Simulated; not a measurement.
## What DFT gives for KRb2InF6

```
CELL_PARAMETERS angstrom
0.00000 6.43609 0.00000
6.43609 0.00000 0.00000
3.21804 3.21804 -4.56101
ATOMIC_POSITIONS crystal
In 0.00000 0.00000 0.00000
K 0.50000 0.50000 0.00000
Rb 0.75000 0.25000 0.50000
Rb 0.25000 0.75000 0.50000
F 0.26100 0.80700 0.00000
F 0.80700 0.73900 0.00000
F 0.73900 0.19300 0.00000
F 0.19300 0.26100 0.00000
F 0.21400 0.21400 0.57200
F 0.78600 0.78600 0.42800
```

The numbers come from plane-wave PAW DFT: PBE, no spin polarisation, 420 eV, 6×6×6 Γ-centred k points, fermi-dirac occupations (width 0.1 eV). Nothing was relaxed.

Q: Which atom feels the largest force, and which way?

A: The largest is on F9 (and as large on other atoms): 2.31 eV/Å, components (0.00, 0.00, 2.31). It makes 180° with the line to a nearest neighbour, In1 at 1.95 Å, pointing away from it.

Q: What do density and ELF say about some of the short contacts?

A: In–F at 1.95 Å: least valence density 0.73 e/Å³ and ELF 0.17 there. K–F at 2.50 Å: least valence density 0.17 e/Å³ and ELF 0.05 there, a closed-shell (ionic or weak) contact. Rb–F at 3.02 Å: least valence density 0.07 e/Å³ and ELF 0.03 there, a closed-shell (ionic or weak) contact. These are pseudo-fields; inside the PAW spheres they differ from the all-electron ones.

Q: What is the formation energy?

A: -2.69 eV an atom against the elements' usual phases (free molecules for gases, crystals otherwise, with no correction for O₂ or N₂), so it is bound against them; other compounds may still compete. Relaxing would lower it.

Q: Is the cell too large or too small?

A: The pressure is 4.5 GPa (compression positive), so with the atoms held at these fractions the cell would first expand; the forces are large, so a full relaxation may end otherwise. The principal stresses 3.0, 3.0, 7.5 GPa differ, so its shape would change too.

Q: Is there a gap, and of what kind?

A: The gap is 5.61 eV, indirect (the least direct gap found is 5.76 eV).

Origin: a database entry at a rescaled volume. Caveats: forces this large suggest misplaced atoms in the database entry; atoms or cell far from equilibrium.

Run time: the run behind this (10 atoms in its input) needed 19 s of wall time on one thread (processor not recorded). The program was a development build.
